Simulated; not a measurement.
Crystal: BeS.

```xyz
2
Lattice="0.0000 2.4250 2.4250 2.4250 0.0000 2.4250 2.4250 2.4250 0.0000" Properties=species:S:1:pos:R:3 pbc="T T T"
S     3.6375    3.6375    3.6375
Be    0.0000    0.0000    0.0000
```

Base run:

```yaml
Program: an electronic-structure code
Functional: PBEsol
Potentials_or_basis: all-electron LAPW, scalar-relativistic
Cutoff: 225 eV (chosen from the basis error)
Basis_error_allowed: 0.001 eV/atom
k_mesh: 9 × 9 × 9
Occupations: fermi-dirac, width 0.05 eV
Spin: no spin polarisation
```

Its results: band gap on the k mesh 3.02 eV, indirect (least direct gap 5.59 eV); pressure -0.8 GPa.

Task: The run is repeated on the same cell with these changes: functional from PBEsol to r2SCAN. What comes out?

Result: Band gap on the k mesh 3.66 eV, indirect (least direct gap 6.23 eV); pressure 1.2 GPa.

r2SCAN gives the wider gap, since meta-GGAs in the generalised Kohn-Sham scheme recover part of the derivative discontinuity.

Caveats: an odd mesh through Γ misses points on the zone boundary, where band edges often lie (some runs); the mesh misses the band edges, which the band path finds closer together (some runs).

Wall times with 2 atoms in the input: PBEsol single point, 5.5 s; r2SCAN band structure, 8.2 s. They ran on one thread of Arm Neoverse V1. Each time covers all that its run computed. The hosts were shared, and the program was a development build.
